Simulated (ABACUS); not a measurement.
SbAs:

```
Sb As
1.0
     2.01275    1.16206    3.61233
    -2.01275    1.16206    3.61233
     0.00000   -2.32412    3.61233
Sb As
1 1
Direct
  0.50000 0.50000 0.50000
  0.00000 0.00000 0.00000
```

Measurements of this composition are mostly on another form, of space group No. 160.

```yaml
Program: ABACUS 3.10.1
Task: single point
Functional: PBE
Potentials_or_basis: PseudoDojo NC SR 0.4.1 PBE standard
Cutoff: 1143 eV
Density_cutoff: 4572 eV
Basis: plane waves
k_mesh: 8 × 8 × 8
Occupations: fermi-dirac, width 0.05 eV
Spin: no spin polarisation
```

On this cell: pressure -1.2 GPa; largest force under 0.003 eV/Å; band gap on the k mesh none (metal or under the smearing width).

The same run follows on a disturbed copy (atoms moved at random, drawn with an rms of 0.05 Å):

```
Sb As
1.0
     2.01275    1.16206    3.61233
    -2.01275    1.16206    3.61233
     0.00000   -2.32412    3.61233
Sb As
1 1
Direct
  0.48957 0.49832 0.50457
  0.99150 0.00941 0.00433
```

Task: What changes?

Result: The energy (extrapolated to zero smearing) moves by -3.5 meV/atom; pressure -1.1 GPa; largest force 0.264 eV/Å; band gap on the k mesh none (metal or under the smearing width).

Forces on the atoms (eV/Å):
```
Sb   0.042 -0.036 -0.258
As  -0.042  0.036  0.258
```

Stress tensor (GPa, compression positive):
```
 0.17 -0.02 -0.06
-0.02  0.15  0.05
-0.06  0.05 -3.56
```

The energy falls, though the first cell shows no forces: that form is unstable against this distortion, unless noise or another electronic state is at work.

Cost: of two timed runs behind this (PBE single point; inputs of 2 atoms), the shorter needed 14 s of wall time and the longer 58 s, on 4 MPI ranks of Intel Xeon 6975P-C (Granite Rapids). Launch command: `OMP_NUM_THREADS=1 mpirun -np 4 abacus > log`. The hosts were shared with other jobs.
